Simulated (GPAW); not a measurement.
**CrB2: relaxation of cell and atoms with PBEsol+D3(BJ)+ATM**

Crystal: CrB2.

```xyz
3
Lattice="2.9700 0.0000 0.0000 -1.4850 2.5721 0.0000 0.0000 0.0000 3.0700" Properties=species:S:1:pos:R:3 pbc="T T T"
Cr    0.0000    0.0000    0.0000
B     1.4850    0.8574    1.5350
B     0.0000    1.7147    1.5350
```

```
Program             : GPAW 26.7.0
Task                : relaxation of cell and atoms
Functional          : PBEsol
Dispersion          : D3(BJ)+ATM
Potentials or basis : PAW data sets generated in the run's folder for this functional
Cutoff              : 800 eV
Basis               : pw
k mesh              : 7 × 7 × 6
Occupations         : fermi-dirac, width 0.05 eV
Spin                : collinear spin, ferromagnetic start
Starting moments    : [3.0, 0.0, 0.0] μB
Maxiter             : 150
Optimizer           : BFGS
Fmax                : 0.02 eV/Å
Max steps           : 60
Convergence         : density=1e-05 forces=0.0001
```

```
Relaxed volume                         : 7.37 Å³/atom
Relaxed cell                           : a = 2.941 Å, b = 2.941 Å, c = 2.950 Å, α = 90.00°, β = 90.00°, γ = 120.00°
Space group after relaxing (to 0.05 Å) : P6/mmm (No. 191)
Energy gained by relaxing              : 20.9 meV/atom
Ionic steps                            : 8
Pressure after relaxing                : -0.1 GPa
Band gap on the k mesh                 : none (metal or under the smearing width)
Net moment                             : 0.88 μB per cell
Site moments                           : Cr +0.85; B -0.00 μB
Dispersion energy per atom             : -0.255 eV
```

Step by step:
```tsv
step	energy change (eV)	largest force (eV/Å)	pressure (GPa)	volume (Å³)
1	0.0000	0.0000	-13.82	23.45
2	-0.0178	0.0000	-11.66	23.23
3	-0.0602	0.0000	1.26	22.07
4	-0.0610	0.0000	0.48	22.12
5	-0.0625	0.0000	-0.75	22.19
6	-0.0631	0.0000	-0.95	22.18
7	-0.0630	0.0000	-0.41	22.13
8	-0.0628	0.0000	-0.06	22.10
```

Final structure:
```yaml
crystal:
  lattice:
    - [2.94083, 0.00000, 0.00000]
    - [-1.47041, 2.54683, 0.00000]
    - [0.00000, 0.00000, 2.95006]
  atoms:
    - { symbol: Cr, position: [0.00000, 0.00000, 0.00000] }
    - { symbol: B, position: [0.66667, 0.33333, 0.50000] }
    - { symbol: B, position: [0.33333, 0.66667, 0.50000] }
```

Levels at points of the mesh, in eV from the Fermi level:
Spin up:
```
           k point  band 5  band 6  band 7  band 8  band 9  band 10
(0.00, 0.00, 0.00)   -2.54   -0.43   -0.43    2.38    2.38     5.09
(0.00, 0.00, 0.50)   -1.75   -1.75   -1.14   -1.14   -0.28     6.39
```
Spin down:
```tsv
k point	band 3	band 4	band 5	band 6	band 7	band 8	band 9	band 10
(0.00, 0.00, 0.00)	-3.97	-2.98	-2.50	0.16	0.16	2.86	2.86	5.15
(0.00, 0.00, 0.50)	-1.89	-1.89	-1.15	-1.15	-1.04	-1.04	0.99	6.38
```

It took 2.6 min on 1 thread of Arm Neoverse V2, on a shared host, peak memory 0.32 GiB.

Caveat: each step starts from the last one's moments, so a moment once lost doesn't come back; the real-space grid changes only in steps as the cell moves; a cell with one magnetic atom can't hold antiferromagnetic order, which such compounds often take; pairwise dispersion overbinds metals, which lowers pressure and volume.
